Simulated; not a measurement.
**How much do the gradients of KPO₃ depend on the method?**

Cell: a Materials Project structure (computed, not necessarily an observed phase), atoms as given.

```cif
data_KPO3
_symmetry_space_group_name_H-M 'Pnma'
_symmetry_Int_Tables_number 62
_cell_length_a 4.4453
_cell_length_b 5.8168
_cell_length_c 12.4259
_cell_angle_alpha 90.000
_cell_angle_beta 90.000
_cell_angle_gamma 90.000
loop_
_atom_site_label
_atom_site_type_symbol
_atom_site_symmetry_multiplicity
_atom_site_Wyckoff_symbol
_atom_site_fract_x
_atom_site_fract_y
_atom_site_fract_z
K K 4 c 0.2320 0.7500 0.5925
P P 4 c 0.6805 0.2500 0.6725
O9 O 4 c 0.3338 0.2500 0.7101
O13 O 8 d 0.2601 0.5297 0.3839
```

One atom of each set is listed.

First run. Method: Kohn–Sham DFT, PBE, plane waves and PAW, scalar-relativistic, 420 eV cutoff, Γ-centred 6×4×2 k-points, Fermi–Dirac smearing 0.02 eV.

```
site  V_zz (10²¹ V/m²)     η
   K              2.14  0.85
   P             -8.13  0.57
  O9             12.83  0.50
 O13              7.29  0.19
```

Second run. The same atoms and settings, except that the functional is r2SCAN and the cutoff is 500 eV.

Problem. What does the second run give?

Solution. 

```csv
site,V_zz,η,change of V_zz
K,2.27,0.88,+0.13
P,-8.49,0.58,-0.36
O9,13.04,0.50,+0.21
O13,7.42,0.19,+0.13
```

The largest change of V_zz is on P, from -8.13 to -8.49. In per cent, |V_zz| changes by +6 on K, +4 on P, +2 on O (all sites that start above 0.5).

For the first run: At this cell the principal stresses reach 6 GPa in size with PBE, which can matter for small gradients. The largest force is 0.9 eV/Å, so the atoms aren't at the calculated equilibrium and relaxing them would move these values.

Cost: of two timed runs behind this (inputs of 20 atoms), the shorter took 33 s of wall time and the longer 62 s, on one thread of Intel Xeon 6975P-C (Granite Rapids). Launch command: `dft run input.yaml --threads 1 --pin off --max-ram 2560MiB --backend cpu --events-out ev --progress --plain --runs-dir out`. The hosts were shared, and the program was a development build.
